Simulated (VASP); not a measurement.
# TiAs under changes of volume

One of the cells (18.094 Å³/atom); the others are scaled copies at fixed shape and fractional positions:

```
As Ti
1.0
     3.67417    0.00000    0.00000
    -1.83709    3.18193    0.00000
     0.00000    0.00000   12.38146
As Ti
4 4
Cartesian
  1.8371 1.0606 3.0954
  0.0000 2.1213 9.2861
  0.0000 0.0000 6.1907
  0.0000 0.0000 0.0000
  1.8371 1.0606 10.8338
  0.0000 2.1213 4.6430
  1.8371 1.0606 7.7384
  0.0000 2.1213 1.5477
```

* Program: VASP 6.6.1
* Functional: PBE
* Potentials or basis: VASP PAW PBE potentials, release 64 (As, Ti_sv)
* Cutoff: 520 eV
* k mesh: 8 × 8 × 3
* Occupations: fermi-dirac, width 0.05 eV
* Spin: no spin polarisation

| volume (Å³/atom) | energy over the lowest point (meV/atom) | pressure (GPa) | largest force (eV/Å) |
| --- | --- | --- | --- |
| 16.675 | ? | ? | ? |
| 17.030 | 5.48 | 3.8 | 1.040 |
| 17.384 | 0.00 | 1.2 | 0.967 |
| 18.094 | 5.12 | -3.3 | 0.835 |
| 18.449 | 14.65 | -5.2 | 0.775 |
| 18.803 | 28.22 | -7.0 | 0.719 |

What does the run at 16.675 Å³/atom give?

Energy over the lowest point 17.14 meV/atom; pressure 6.8 GPa; largest force 1.119 eV/Å.

Worked out: A Birch-Murnaghan fit of order 3 (a polynomial in V^(-2/3)) to the other rows has its minimum at 17.56 Å³/atom with B0 = V·E''(V) = 118 GPa and B' = 4.2 at fixed shape and positions, which overstates the stiffness. It gives 17.13 meV/atom at 16.675 Å³/atom, against the run's 17.14, and -dE/dV = 6.8 GPa, against 6.8.

Energies are extrapolated to zero smearing.

Caveats: forces of over 1 eV/Å show positions far from the minimum, so gaps and moduli don't describe the material at rest (some runs).

Run times: 6 timed runs behind this (PBE equation of state; inputs of 8 atoms) took 1.7 to 2.4 min of wall time each (median 1.8 min), on one MPI rank of Intel Xeon Platinum 8488C (Sapphire Rapids). Launch command: `mpirun -np 1 vasp_std > vasp.out`. The hosts were shared, so the times are rough.
